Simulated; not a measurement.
A plane-wave DFT run (scalar-relativistic PAW potentials unless the input names others): input and command.

```yaml
crystal:
  lattice:
    - [4.2034064384, 0.0, 0.0]
    - [0.0, 4.2034064384, 0.0]
    - [0.0, 0.0, 4.2655257453]
  atoms:
    - { symbol: Zr, position: [0.0, 0.0, 0.0] }
    - { symbol: Pb, position: [0.5, 0.5, 0.5] }
    - { symbol: O, position: [0.5, 0.0, 0.0] }
    - { symbol: O, position: [0.0, 0.0, 0.5] }
    - { symbol: O, position: [0.0, 0.5, 0.0] }
basis:
  ecutwfc: 420
  ecutrho_ratio: 2
kpoints:
  mp_grid: { grid: [8, 8, 8] }
hamiltonian:
  xc: pbesol
scf:
  occupations: { method: gaussian, width: 0.05 }
  max_iter: 75
output:
  forces: true
  eigenvalues: true
  stress: true
```

```bash
dft run input.yaml --threads 2 --pin off --max-ram 5120MiB --backend cpu --events-out ev --progress --plain --runs-dir out
```

Abridged log:
```
Pseudopotentials: kind: paw
Pseudopotential: Zr, paw, valence charge 12, recommended cutoff 420 eV (normal)
Pseudopotential: Pb, paw, valence charge 14, recommended cutoff 420 eV (normal)
Pseudopotential: O, paw, valence charge 6, recommended cutoff 420 eV (normal)
Functional definition: PBEsol
Crystal: 5 atoms, lattice volume = 75.366 Å³
Basis set: ecut = 420 eV, 1451 PW (Γ), exchange–correlation on 48×48×60 points (8 copies of the dense FFT grid, shifted against one another)
Bands: 27, of which v1, the nominal top of the filled ones, is band 22 counted from 1 (21 counted from 0)
Symmetry: 16 space group operations
Space group: P4/mmm (ITA 123), of the structure as read, at distance tolerance 4.2e-5 Å
k-points: 75 of 512
Initial density: superposition of atomic densities (neutral atoms: chi_scale 0, normalization atom), corrected by the library's trained network
Initial wavefunctions: pseudopotential atomic-orbital guess
Functional: x = pbesol(κ = 0.804, μ = 0.12345679), c = pbesol(β = 0.046)
SCF iter   1: F=—  HF=-17570.737659 eV  |F-HF|=—  |Δ(HF+E_count)|=         —  Δρ=1.65e-2  dr2=1.85e-1  ethr=1.77e-3  ⟨swp⟩=6.4  Hψ=9575  notcnv=0
SCF iter   2: F=—  HF=-17570.699208 eV  |F-HF|=—  |Δ(HF+E_count)|=   3.85e-2  Δρ=4.02e-3  dr2=1.37e-2  ethr=4.20e-4  ⟨swp⟩=2.5  Hψ=3344  notcnv=0  defer=64
SCF iter   3: F=—  HF=-17570.696455 eV  |F-HF|=—  |Δ(HF+E_count)|=   2.75e-3  Δρ=9.66e-4  dr2=4.71e-4  ethr=3.12e-5  ⟨swp⟩=2.0  Hψ=2602  notcnv=0
automatic band count: iteration 3 solves 26 bands in place of 27: the levels show a gap, and the empty bands left out lie too high to hold charge; the band table lists the bands solved (type scf.n_extra_bands for more)
SCF iter   4: F=—  HF=-17570.696394 eV  |F-HF|=—  |Δ(HF+E_count)|=   6.14e-5  Δρ=6.93e-5  dr2=1.96e-6  ethr=1.07e-6  ⟨swp⟩=2.3  Hψ=2906  notcnv=0
SCF iter   5: F=—  HF=-17570.695781 eV  |F-HF|=—  |Δ(HF+E_count)|=   6.13e-4  Δρ=3.19e-5  dr2=4.00e-7  ethr=4.46e-9  ⟨swp⟩=2.8  Hψ=4082  notcnv=0
SCF iter   6: F=-17570.695781 eV  HF=-17570.695781 eV  |F-HF|=6.62e-9  |Δ(HF+E_count)|=   1.35e-7  Δρ=5.17e-6  dr2=1.36e-8  ethr=2.27e-10  ⟨swp⟩=6.1  Hψ=8705  notcnv=0
SCF 1 converged in 6 iterations: F = -17570.695781 eV  dr2 = 1.36e-8
SCF converged after 6 iterations
Free energy (F): -17570.695781 eV
Harris-Foulkes:  -17570.695781 eV  (|F-HF|=6.62e-9)
Internal energy: -17570.695781 eV  (E = F + TS)
E sigma→0 (E₀):  -17570.695781 eV
Fermi energy:    9.890203 eV
--- Forces (eV/Å), atoms counted from 1 ---
  atom   1  Zr     0.00000000     0.00000000     0.00000000
  atom   2  Pb     0.00000000     0.00000000     0.00000000
  atom   3  O      0.00000000     0.00000000     0.00000000
  atom   4  O      0.00000000     0.00000000     0.00000000
  atom   5  O      0.00000000     0.00000000     0.00000000
--- Stress (GPa, compression-positive) ---
       -7.508171       0.000000       0.000000
        0.000000      -7.508171       0.000000
        0.000000       0.000000     -10.044119
  P = ⅓ Tr σ = -8.3535 GPa (-83.535 kbar)
```

Question: What is wrong with this input?

Answer: The fault is a density cutoff too low for products of the waves, which reach up to 4 times the waves' cutoff (basis.ecutrho_ratio: not typed → 2, the first being the value of the sound run). Setting it back cures it. The log, from which this was withheld above, says: «Warning: basis.ecutrho_ratio = 2 (ecutrho = 840 eV) is below the records' recommended 1680 eV» «settings of this run that can trade accuracy for cost: basis.ecutrho_ratio < 4. Do not mix this run's numbers with those of runs without the same settings; the input reference describes each key» The run converged all the same, with an energy at zero smearing 2.99 meV/atom below the reference's, pressure -8.35 GPa, largest force 0.000 eV/Å, gap on the mesh 2.11 eV, so convergence alone doesn't show that an input is right. A reference run from the same start on usual settings converged with pressure -8.78 GPa, largest force 0.000 eV/Å, gap on the mesh 2.11 eV.

The run took 11 s on 2 threads of Intel(R) Xeon(R) Processor @ 2.50GHz (Skylake/Cascade Lake), with other jobs on the host, peak memory 0.47 GiB.